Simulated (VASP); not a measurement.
# BN (F-43m) in VASP: further runs

One crystal, BN, is run at these levels: LDA; tasks: single point.

All numbers are computed with VASP 6.6.1; they aren't measurements. Logs are shortened: lines on timing, memory, paths and dates and some standing lists are left out, and cuts for length are marked.

### 1 The undisturbed crystal

The structure is cubic, space group F-43m (No. 216). Conventional cell: a = 3.626 Å, b = 3.626 Å, c = 3.626 Å, α = 90.00°, β = 90.00°, γ = 90.00°. N (site symmetry -43m) has 4 B at 1.57 Å as nearest neighbours. B (site symmetry -43m) has 4 N at 1.57 Å as nearest neighbours.

The cell is a database's computed one.

### 2 Single point, LDA (grid = ENCUT=350 dk=0.45 cell=3x3x2 ISMEAR=0 SIGMA=0.02 LREAL=Auto EDIFF=1e-06)

INCAR

```
SYSTEM = BN
PREC = Accurate ; ENCUT = 350
EDIFF = 1E-6 ; ISMEAR = 0
SIGMA = 0.02 ; LREAL = Auto
LASPH = .True. ; NELM = 120
ALGO = Fast ; ISIF = 2
LWAVE = .False. ; LCHARG = .False.
GGA = CA ; NBANDS = 84
NCORE = 1 ; KPAR = 2
```

KPOINTS

```
regular mesh
0
Gamma
  3 3 4
  0 0 0
```

POSCAR

```
BN
1.0
    0.0000000000      5.4390030000      5.4390030000
    5.4390030000      0.0000000000      5.4390030000
    3.6260020000      3.6260020000      0.0000000000
N B
18 18
Direct
    0.0833333333      0.0833333333      0.1250000000
    0.0833333333      0.0833333333      0.6250000000
    0.0833333333      0.4166666667      0.1250000000
    0.0833333333      0.4166666667      0.6250000000
    0.0833333333      0.7500000000      0.1250000000
    0.0833333333      0.7500000000      0.6250000000
    0.4166666667      0.0833333333      0.1250000000
    0.4166666667      0.0833333333      0.6250000000
    0.4166666667      0.4166666667      0.1250000000
    0.4166666667      0.4166666667      0.6250000000
    0.4166666667      0.7500000000      0.1250000000
    0.4166666667      0.7500000000      0.6250000000
    0.7500000000      0.0833333333      0.1250000000
    0.7500000000      0.0833333333      0.6250000000
    0.7500000000      0.4166666667      0.1250000000
    0.7500000000      0.4166666667      0.6250000000
    0.7500000000      0.7500000000      0.1250000000
    0.7500000000      0.7500000000      0.6250000000
    0.0000000000      0.0000000000      0.0000000000
    0.0000000000      0.0000000000      0.5000000000
    0.0000000000      0.3333333333      0.0000000000
    0.0000000000      0.3333333333      0.5000000000
    0.0000000000      0.6666666667      0.0000000000
    0.0000000000      0.6666666667      0.5000000000
    0.3333333333      0.0000000000      0.0000000000
    0.3333333333      0.0000000000      0.5000000000
    0.3333333333      0.3333333333      0.0000000000
    0.3333333333      0.3333333333      0.5000000000
    0.3333333333      0.6666666667      0.0000000000
    0.3333333333      0.6666666667      0.5000000000
    0.6666666667      0.0000000000      0.0000000000
    0.6666666667      0.0000000000      0.5000000000
    0.6666666667      0.3333333333      0.0000000000
    0.6666666667      0.3333333333      0.5000000000
    0.6666666667      0.6666666667      0.0000000000
    0.6666666667      0.6666666667      0.5000000000
```

Potentials or basis: VASP PAW LDA potentials, release 64 (N, B).

The run is started by

```console
$ cat potpaw_LDA.64/N/POTCAR potpaw_LDA.64/B/POTCAR > POTCAR
$ mpirun -np 4 vasp_std > vasp.out
```

OUTCAR:

```text
SYSTEM = BN
   PREC = Accurate
   ENCUT = 350
   EDIFF = 1E-6
   ISMEAR = 0
   LREAL = Auto
   LASPH = .True.
   NELM = 120
   ISIF = 2
   GGA = CA

 Found     14 irreducible k-points:

 Following reciprocal coordinates:
            Coordinates               Weight
  0.000000  0.000000  0.000000      1.000000
  0.333333  0.000000  0.000000      4.000000
  0.333333  0.333333  0.000000      2.000000
 -0.333333  0.333333  0.000000      2.000000
  0.000000  0.000000  0.250000      2.000000
  0.333333  0.000000  0.250000      4.000000
   k-points           NKPTS =     14   k-points in BZ     NKDIM =     14   number of bands    NBANDS=     84
   number of dos      NEDOS =    301   number of ions     NIONS =     36
   total plane-waves  NPLWV =  73728
   dimension x,y,z NGX =    48 NGY =   48 NGZ =   32
   dimension x,y,z NGXF=    96 NGYF=   96 NGZF=   64
   ions per type =              18  18
   NGX,Y,Z   is equivalent  to a cutoff of  10.37, 10.37, 10.37 a.u.
   NGXF,Y,Z  is equivalent  to a cutoff of  20.75, 20.75, 20.75 a.u.
 SYSTEM =  BN
   PREC   = accura    normal or accurate (medium, high low for compatibility)
   ISTART =      0    job   : 0-new  1-cont  2-samecut
   ICHARG =      2    charge: 1-file 2-atom 10-const
   ISPIN  =      1    spin polarized calculation?
   LNONCOLLINEAR =      F non collinear calculations
   LSORBIT =      F    spin-orbit coupling
   LASPH  =      T    aspherical Exc in radial PAW
   ENCUT  =  350.0 eV  25.72 Ry    5.07 a.u.  11.73 11.73  7.82*2*pi/ulx,y,z
   NELM   =    120;   NELMIN=  2; NELMDL= -5     # of ELM steps
   EDIFF  = 0.1E-05   stopping-criterion for ELM
   LREAL  =      T    real-space projection
   EDIFFG = 0.1E-04   stopping-criterion for IOM
   NSW    =      0    number of steps for IOM
   IBRION =     -1    ionic relax: 0-MD 1-quasi-New 2-CG
   NFREE  =      0    steps in history (QN), initial steepest desc. (CG)
   ISIF   =      2    stress and relaxation
   ISYM   =      2    0-nonsym 1-usesym 2-fastsym
   POTIM  = 0.5000    time-step for ionic-motion
   TEBEG  =    0.0;   TEEND  =   0.0 temperature during run
   PSTRESS=    0.0 pullay stress
   NELECT =     144.0000    total number of electrons
   NUPDOWN=      -1.0000    fix difference up-down
   EMIN   =  10.00;   EMAX   =-10.00  energy-range for DOS
   EFERMI =   0.00;   METHOD = LEGACY
   ISMEAR =     0;   SIGMA  =   0.02  broadening in eV -4-tet -1-fermi 0-gaus
   EFERMI_NEDOS =   21; number of points for ismear=-14 and -15
   IALGO  =     68    algorithm
   IMIX   =      4    mixing-type and parameters
     AMIX     =   0.40;   BMIX     =  1.00
     AMIX_MAG =   1.60;   BMIX_MAG =  1.00
  volume/ion in A,a.u.               =       5.96        40.22
  Fermi-wavevector in a.u.,A,eV,Ry     =   1.433387  2.708709 27.954506  2.054598
  Thomas-Fermi vector in A             =   2.552911
   LORBIT       =      0    0 simple, 1 ext, 2 COOP (PROOUT), +10 PAW based schemes
   GGA     = CA    functional components
   LHFCALC =     F    Hartree Fock is set to
   AEXX    =    0.0000 exact exchange contribution
   IVDW    =     0    specifies the selected vdW correction
   LEPSILON=     F    determine dielectric tensor
   LRPA    =     F    only Hartree local field effects (RPA)
 non-spin polarized calculation
 RMM-DIIS sequential band-by-band and
 Gauss-broadening in eV      SIGMA  =   0.02
  energy-cutoff  :      350.00
  volume of cell :      214.53
 maximum number of plane-waves:      3215
   NGX = 23   NGY = 23   NGZ = 15

 number of electron     144.0000009 magnetization

 Free energy of the ion-electron system (eV)
  ---------------------------------------------------
  ext. energy  EPLUGINS =         0.00000000
  ---------------------------------------------------
  free energy    TOTEN  =      -348.85266141 eV

  energy without entropy =     -348.85266141  energy(sigma->0) =     -348.85266141

 E-fermi :   7.4261     XC(G=0): -13.0625

 val. band max:        7.2872077814   @ k =   0.0000   0.0000   0.0000
 cond. band min:      11.7565179184   @ k =   0.3333   0.3333   0.0000
 fundamental gap:      4.4693101369
 Fermi energy:         7.4260589945

 k-point     1 :       0.0000    0.0000    0.0000
  band No.  band energies     occupation
      1     -12.7092      2.00000
      2     -10.1820      2.00000
      3     -10.1820      2.00000
      4     -10.1820      2.00000
      5     -10.1820      2.00000
      6      -9.3652      2.00000
[... 76 lines left out ...]
     83      15.9328      0.00000
     84      16.7176      0.00000

 k-point     2 :       0.3333    0.0000    0.0000
  band No.  band energies     occupation
      1     -12.4114      2.00000
      2     -11.5376      2.00000
      3     -10.4291      2.00000
      4     -10.1460      2.00000
      5      -9.4440      2.00000
      6      -8.8769      2.00000
[... 76 lines left out ...]
     83      16.3013      0.00000
     84      16.4348      0.00000

 k-point     3 :       0.3333    0.3333    0.0000
  band No.  band energies     occupation
      1     -12.3125      2.00000
      2     -11.1516      2.00000
      3     -10.8802      2.00000
      4     -10.8802      2.00000
      5      -9.0390      2.00000
      6      -8.9600      2.00000
[... 76 lines left out ...]
     83      15.6234      0.00000
     84      16.5744      0.00000

 k-point     4 :      -0.3333    0.3333    0.0000
  band No.  band energies     occupation
      1     -11.9214      2.00000
      2     -11.6309      2.00000
      3     -11.6309      2.00000
      4      -9.7319      2.00000
      5      -8.7873      2.00000
      6      -8.7873      2.00000
[... 76 lines left out ...]
     83      16.6732      0.00000
     84      16.6826      0.00000

 k-point     5 :       0.0000    0.0000    0.2500
  band No.  band energies     occupation
      1     -12.3328      2.00000
      2     -10.4227      2.00000
      3     -10.4227      2.00000
      4     -10.2104      2.00000
      5      -9.9589      2.00000
      6      -9.6096      2.00000
[... 76 lines left out ...]
     83      16.0615      0.00000
     84      16.3016      0.00000

 k-point     6 :       0.3333    0.0000    0.2500
  band No.  band energies     occupation
      1     -12.2586      2.00000
      2     -10.8982      2.00000
      3     -10.7608      2.00000
      4     -10.1271      2.00000
      5      -9.6601      2.00000
      6      -9.1331      2.00000
[... 76 lines left out ...]
     83      16.4779      0.00000
     84      16.5778      0.00000

 [... further k-points ...]

------------------------ aborting loop because EDIFF is reached ----------------------------------------

  FORCE on cell =-STRESS in cart. coord.  units (eV):
  Direction    XX          YY          ZZ          XY          YZ          ZX
  --------------------------------------------------------------------------------------
  -------------------------------------------------------------------------------------
  Total      -40.8406903    -40.8406903    -40.8765273      0.0448170     -0.0218107     -0.0218107
  in kB     -305.0050462   -305.0050462   -305.2726829      0.3347006     -0.1628862     -0.1628861
  external PRESSURE =    -305.0942585 kB  Pullay stress =       0.0000000 kB

 VOLUME and BASIS-vectors are now :
 -----------------------------------------------------------------------------
  energy-cutoff  :      350.00
  volume of cell :      214.53
      direct lattice vectors                 reciprocal lattice vectors
     0.000000000  5.439003000  5.439003000    -0.091928613  0.091928613  0.091928613
     5.439003000  0.000000000  5.439003000     0.091928613 -0.091928613  0.091928613
     3.626002000  3.626002000  0.000000000     0.137892919  0.137892919 -0.137892919

 POSITION                                       TOTAL-FORCE (eV/Angst)
 -----------------------------------------------------------------------------------
      0.90650      0.90650      0.90650         0.000227      0.000227      0.000221
      2.71950      2.71950      0.90650         0.000227      0.000227      0.000221
      2.71950      0.90650      2.71950         0.000227      0.000227      0.000221
      4.53250      2.71950      2.71950         0.000227      0.000227      0.000221
      4.53250      0.90650      4.53250         0.000227      0.000227      0.000221
      6.34550      2.71950      4.53250         0.000227      0.000227      0.000221
[... 28 lines left out ...]
      3.62600      3.62600      7.25200        -0.000227     -0.000227     -0.000221
      5.43900      5.43900      7.25200        -0.000227     -0.000227     -0.000221
 -----------------------------------------------------------------------------------
    total drift:                                0.000162      0.000162      0.000131

  FREE ENERGIE OF THE ION-ELECTRON SYSTEM (eV)
  ---------------------------------------------------
  free  energy   TOTEN  =      -348.8526614106 eV

  energy  without entropy=     -348.8526614106  energy(sigma->0) =     -348.85266141
```

Wall time 81 s (4 MPI ranks of Intel Xeon Platinum 8488C (Sapphire Rapids), shared host); peak memory 0.2 GiB.

The run converged, but a check on its numbers failed (symmetry, net force, bounds or a known fault of this set-up), so they aren't taken as properties of the crystal.

Caveat: the cutoff lies under the usual one of these potentials, so the numbers hold a large basis-set error; the pressure on the cell as given is tens of GPa; an odd mesh through Γ misses points on the zone boundary, where band edges often lie.

### 3 Single point, LDA (grid = ENCUT=400 dk=0.45 cell=3x3x2 ISMEAR=0 SIGMA=0.05 LREAL=Auto EDIFF=1e-06)

INCAR

```
SYSTEM = BN
PREC = Accurate ; ENCUT = 400
EDIFF = 1E-6 ; ISMEAR = 0
SIGMA = 0.05 ; LREAL = Auto
LASPH = .True. ; NELM = 120
ALGO = Fast ; ISIF = 2
LWAVE = .False. ; LCHARG = .False.
GGA = CA ; NBANDS = 84
NCORE = 1 ; KPAR = 2
```

KPOINTS is that of step 2.

POSCAR is that of step 2.

Potentials or basis: VASP PAW LDA potentials, release 64 (N, B).

The run is started by

```console
$ cat potpaw_LDA.64/N/POTCAR potpaw_LDA.64/B/POTCAR > POTCAR
$ mpirun -np 4 vasp_std > vasp.out
```

Run time: 87 s. Hardware: 4 MPI ranks of Intel Xeon Platinum 8488C (Sapphire Rapids), shared host; peak memory 0.22 GiB.

These settings aren't checked as converged: the numbers below hold their error.

Results:

```yaml
Free_energy: -349.1621 eV
Band_gap_on_the_k_mesh: 4.45 eV
```

Caveat: the cutoff is under 1.25 times the usual one of these potentials, so pressure, stress and relaxed cells hold a basis-set (Pulay) error; an odd mesh through Γ misses points on the zone boundary, where band edges often lie.

### 4 Single point, LDA (grid = ENCUT=600 dk=0.45 cell=3x3x2 ISMEAR=0 SIGMA=0.05 LREAL=Auto EDIFF=1e-06)

Changes to INCAR since step 3:

```diff
@@ -1,3 +1,3 @@
 SYSTEM = BN
-PREC = Accurate ; ENCUT = 400
+PREC = Accurate ; ENCUT = 600
 EDIFF = 1E-6 ; ISMEAR = 0
```

KPOINTS is that of step 3.

POSCAR is that of step 3.

The run is started by

```console
$ cat potpaw_LDA.64/N/POTCAR potpaw_LDA.64/B/POTCAR > POTCAR
$ mpirun -np 4 vasp_std > vasp.out
```

Run time: 2.1 min. Hardware: 4 MPI ranks of Intel Xeon Platinum 8488C (Sapphire Rapids), shared host; peak memory 0.32 GiB.

These settings aren't checked as converged: the numbers below hold their error.

Results:

```yaml
Free_energy: -349.1895 eV
Pressure: -13.7 GPa
Band_gap_on_the_k_mesh: 4.49 eV
```

Caveat: an odd mesh through Γ misses points on the zone boundary, where band edges often lie.

### 5 The reference run

An earlier run on the cell as given: functional PBEsol; potentials or basis VASP PAW PBE potentials, release 64 (N, B); cutoff 520 eV; k mesh 13 × 13 × 13; occupations fermi-dirac, width 0.05 eV; no spin polarisation.

- Pressure: -5.7 GPa
- Band gap on the k mesh: 4.34 eV, indirect (least direct gap 8.72 eV)
